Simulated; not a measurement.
HgTe: equation of state with r2SCAN

The system is HgTe.

```
Hg Te
1.0
     0.00000    3.18000    3.18000
     3.18000    0.00000    3.18000
     3.18000    3.18000    0.00000
Hg Te
1 1
Direct
  0.00000 0.00000 0.00000
  0.50000 0.50000 0.50000
```

Measurements of this composition are mostly on another form, of space group No. 216.

* Program: an electronic-structure code
* Task: equation of state
* Functional: r2SCAN
* Potentials or basis: built-in PAW
* Cutoff: 500 eV
* Density cutoff: 2000 eV
* k mesh: 7 × 7 × 7
* Occupations: fermi-dirac, width 0.05 eV
* Spin: no spin polarisation

* Equilibrium volume: 28.21 Å³/atom (rough: see the caveat)
* Bulk modulus: 54 GPa (rough)

Energy against volume, from the lowest point:
| volume (Å³/atom) | energy (meV/atom) |
| --- | --- |
| 30.228 | 0.00 |
| 30.871 | 13.94 |
| 31.514 | 30.54 |
| 32.157 | 49.41 |
| 32.801 | 70.22 |
| 33.444 | 92.68 |
| 34.087 | 116.52 |

All runs of the series together: 8.8 s on 2 threads of AMD EPYC 9B45 (Zen 5) (shared host).

Caveat: the minimum lies near or beyond the end of the volumes run; the PAW data sets were made with another functional, which shifts forces and pressure a little. The run has no spin-orbit coupling, so splittings on Hg, Te are missing.
